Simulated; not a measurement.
# Pd: the effect of functional

Crystal: Pd.

```
Pd
1.0
     2.72684    0.00000    0.00000
    -1.36342    2.36151    0.00000
     0.00000    0.00000    4.53440
Pd
2
Direct
  0.33333 0.66667 0.25000
  0.66667 0.33333 0.75000
```

This isn't the form of Pd at room conditions, which is fcc.

The cell isn't the ideal one: volume scaled by 0.94.

Alike in all runs:

| Quantity | Value |
| --- | --- |
| Program | unnamed code |
| Task | single point |
| Potentials or basis | all-electron LAPW, scalar-relativistic |
| Cutoff | 272 eV (chosen from the basis error) |
| Basis error allowed | 0.001 eV/atom |
| k mesh | 11 × 11 × 6 |
| Occupations | fermi-dirac, width 0.05 eV |
| Spin | no spin polarisation |

**Question.** One run gave: pressure 0.2 GPa. Which functional did it use?
A. LDA
B. r2SCAN
C. PBEsol

**Answer.** C.

```tsv
functional	pressure (GPa)
LDA	-5.6
PBEsol	0.2
r2SCAN	5.4
```

Runs at the PBE level aren't shown here.

Timing: 3 timed runs behind this (inputs of 2 atoms) needed 20 to 24 s of wall time each, on one thread of Intel Xeon at 2.7 GHz. The hosts were shared with other jobs. The program was a development build.
